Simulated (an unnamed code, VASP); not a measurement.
# Two plane-wave programs on TiNi

The input INCAR:

```
  PREC = Accurate
  ENCUT = 520
  EDIFF = 1E-6
  ISMEAR = 0
  SIGMA = 0.1
  LREAL = False
  LASPH = True
  NELM = 100
  ALGO = Normal
  ISIF = 2
  LWAVE = False
  LCHARG = True
  GGA = PE
  LELF = True
  LVHAR = True
  NBANDS = 18
```

Contents of KPOINTS:

```
regular mesh
0
Gamma
  14 14 14
```

File POSCAR:

```
TiNi
1.0
    2.9880661300      0.0000000000      0.0000000000
    0.0000000000      2.9880661300      0.0000000000
    0.0000000000      0.0000000000      2.9880661300
Ti Ni
1 1
Direct
    0.5000000000      0.5000000000      0.5000000000
    0.0000000000      0.0000000000      0.0000000000
```

Input for the unnamed code:

```yaml
crystal:
  lattice:
    - [2.98806613, 0.0, 0.0]
    - [0.0, 2.98806613, 0.0]
    - [0.0, 0.0, 2.98806613]
  atoms:
    - { symbol: Ti, position: [0.5, 0.5, 0.5] }
    - { symbol: Ni, position: [0.0, 0.0, 0.0] }
basis:
  ecutwfc: 420
kpoints:
  mp_grid: { grid: [14, 14, 14] }
hamiltonian:
  xc: pbe
scf:
  occupations: { method: gaussian, width: 0.1 }
output:
  forces: true
  stress: true
  eigenvalues: true
  populations: true
```

Alike in both runs: task single point; functional PBE; k mesh 14 × 14 × 14; occupations gaussian, width 0.1 eV; no spin polarisation.

|  | VASP | unnamed code |
| --- | --- | --- |
| version | VASP 6.6.1 | unnamed code |
| potentials or method | VASP PAW PBE potentials, release 64 (Ti_sv, Ni) | scalar-relativistic, plane waves, PAW |
| plane-wave cutoff (eV) | 520 | 420 |
| valence electrons in the cell | 22 | 30 |

```csv
,VASP,unnamed code,unnamed code less VASP
gap on the k mesh at the Fermi level (eV),none,none,-
pressure (GPa),3.7,3.9,+0.23
```

A gap of «none» marks a metal or a gap that the smearing closes. With one functional, cell and mesh, what is left measures potentials, basis and numerics. The two sets of potentials don't hold the same shells in valence.

Spin polarisation is off, so any magnetic state and its effect on volume and gap are missing.

Cost of the runs:

- unnamed code: 4 s of wall time on 1 thread (processor not recorded), started by `dft run input.yaml --threads 1 --pin off --max-ram 2560MiB --backend cpu --events-out ev --progress --plain --runs-dir out`.

Each time is that of a single run on a host shared with other jobs, which can slow it. A run may also have computed things that aren't shown. The unnamed code was a development build.
